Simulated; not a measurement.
# RbAu under changes of volume

One of the cells (34.410 Å³/atom); the others are scaled copies at fixed shape and fractional positions:

```
Au Rb
1.0
     4.09800    0.00000    0.00000
     0.00000    4.09800    0.00000
     0.00000    0.00000    4.09800
Au Rb
1 1
Direct
  0.00000 0.00000 0.00000
  0.50000 0.50000 0.50000
```

- Program: an electronic-structure code
- Functional: LDA
- Potentials or basis: built-in PAW
- Cutoff: 420 eV (not typed: the program's choice for these potentials)
- k mesh: 7 × 7 × 7
- Occupations: fermi-dirac, width 0.05 eV
- Spin: no spin polarisation

```csv
volume (Å³/atom),energy over the lowest point (meV/atom),pressure (GPa),gap on the mesh (eV)
32.345,0.00,-1.6,1.00
33.034,7.35,-1.8,1.01
33.722,15.82,-2.1,1.02
34.410,25.27,-2.3,1.03
35.098,35.54,-2.5,1.04
35.786,46.52,-2.6,1.06
36.475,?,?,?
```

Question: What does the run at 36.475 Å³/atom give?

Answer: Energy over the lowest point 58.11 meV/atom; pressure -2.8 GPa; gap on the mesh 1.07 eV.

Worked out: A Birch-Murnaghan fit of order 3 (a polynomial in V^(-2/3)) to the other rows has no minimum within the range. It gives 58.11 meV/atom at 36.475 Å³/atom, against the run's 58.11, and -dE/dV = -2.8 GPa, against -2.8. A straight line through the other rows of the gap, of slope 0.564 eV per unit of ln V, extrapolates to 1.07 eV, against the run's 1.07.

Energies are extrapolated to zero smearing.

Caveats: odd divisions of the mesh miss points on the zone boundary, where band edges often lie, so the gap on the mesh can be too wide; spin-orbit coupling is left out, which moves the levels of the heavy elements; the PAW data sets come from PBE, with cores solved anew for the run's functional, which leaves a small shift of forces and pressure.

A mesh can miss the band edges.

Cost: 7 timed runs behind this (LDA single point; inputs of 2 atoms) took 0.85 to 2.2 s of wall time each (median 1.2 s), on 2 threads of Intel Xeon Platinum 8259CL (Skylake/Cascade Lake). Launch command: `dft run input.yaml --threads 2 --pin off --max-ram 5632MiB --backend cpu --events-out ev --progress --plain --runs-dir out`. The hosts were shared, so the times are rough. The program was a development build.
